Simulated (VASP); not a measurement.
Here is a VASP 6.6.1 calculation.

INCAR

```
SYSTEM = BaO2
PREC = Accurate
ENCUT = 520
EDIFF = 1E-7
ISMEAR = 0
SIGMA = 0.02
LREAL = .False.
LASPH = .True.
NELM = 100
ALGO = Fast
ISIF = 2
LWAVE = .False.
LCHARG = .True.
GGA = PS
LELF = .True.
LVHAR = .True.
NBANDS = 31
```

File KPOINTS:

```
regular mesh
0
Gamma
  8 8 4
  0 0 0
```

The input POSCAR:

```
BaO2
1.0
    3.6604691401      0.0000000000      0.0000000000
    0.0000000000      3.8019821223      0.0000000000
    0.0000000000      0.0000000000      6.8056344349
Ba O
2 4
Direct
    0.0000000000      0.0000000000      0.0000000000
    0.5000000000      0.5000000000      0.5000000000
    0.0000000000      0.0000000000      0.3914123246
    0.5000000000      0.5000000000      0.1085876754
    0.5000000000      0.5000000000      0.8914123246
    0.0000000000      0.0000000000      0.6085876754
```

Potentials or basis: VASP PAW PBE potentials, release 64 (Ba_sv, O).

Launch:

```bash
$ cat potpaw_PBE.64/Ba_sv/POTCAR potpaw_PBE.64/O/POTCAR > POTCAR
$ mpirun -np 1 vasp_std > vasp.out
```

**Question.** Estimate the band gap on the k mesh.

**Answer.** 1.98 eV.

**Question.** Predict the pressure.

**Answer.** 3.8 GPa.

Stress tensor (GPa, compression positive):
```
5.93 0.00 0.00
0.00 3.41 0.00
0.00 0.00 1.97
```

Caveat: the PAW data sets were made with another functional, which shifts forces and pressure a little; spin-orbit coupling is left out, which moves the levels of the heavy elements. A k mesh can miss the band edges.

Time and hardware: the PBEsol single point behind this (6 atoms in its input) needed 2.2 min (wall time) on one MPI rank of Intel Xeon 6975P-C (Granite Rapids). The host was shared, so the time is rough.
